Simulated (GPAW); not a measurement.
Write an ASE script for GPAW 26.7.0 that does the following.

```yaml
Task: single point
Functional: PBE
Potentials_or_basis: GPAW PAW data sets (gpaw-data 1.2.1)
Cutoff: 800 eV
Basis: pw
k_mesh: 8 × 8 × 6
Occupations: fermi-dirac, width 0.05 eV
Spin: no spin polarisation
Maxiter: 150
```

The structure of HfMoC2 lies in POSCAR:

```
HfMoC2
1.0
    3.1914230000      0.0000000000      0.0000000000
    0.0000000000      3.1914230000      0.0000000000
    0.0000000000      0.0000000000      4.4851640000
Hf Mo C
1 1 2
Direct
   -0.0087240000      0.0011950000     -0.0093970000
    0.5070810000      0.4984390000      0.5054810000
    0.4902260000      0.4772470000      0.0101300000
    0.0113420000     -0.0063310000      0.4960390000
```

The cell comes from a database or a generator and needn't be the stable form of this composition.

The cell isn't the ideal one: atoms moved at random, drawn with an rms of 0.05 Å.

The input as run:

run.py

```python
from ase.dft.bandgap import bandgap
from ase.io import read, write
from ase.units import GPa
from gpaw import GPAW, PW

atoms = read('POSCAR')

calc = GPAW(mode=PW(800),
            xc='PBE',
            kpts={'size': (8, 8, 6), 'gamma': True},
            occupations={'name': 'fermi-dirac', 'width': 0.05},
            nbands=33,
            convergence={'density': 1e-05, 'energy': 1e-05},
            maxiter=150,
            txt='gpaw.txt')
atoms.calc = calc
energy = atoms.get_potential_energy()
forces = atoms.get_forces()
stress = atoms.get_stress()
calc.write('gs.gpw')
write('result.traj', atoms)
print(f'Energy: {energy:.6f} eV')
print('Forces (eV/A):')
print(forces.round(4))
print('Stress (GPa):', (stress / GPa).round(3))
print('Fermi level:', round(calc.get_fermi_level(), 4), 'eV')
print(f'Gap: {bandgap(calc)[0]:.4f} eV, direct: {bandgap(calc, direct=True)[0]:.4f} eV')
```

Potentials or basis: GPAW PAW data sets (gpaw-data 1.2.1), pw.

Command:

```console
$ OMP_NUM_THREADS=1 python run.py
```

It gave:

| Item | Value |
| --- | --- |
| Pressure | 0.2 GPa |
| Largest force | 1.317 eV/Å |
| Band gap on the k mesh | none (metal or under the smearing width) |

Run time: 6.3 min on 1 thread of Arm Neoverse V1, on a shared host, peak memory 0.53 GiB.
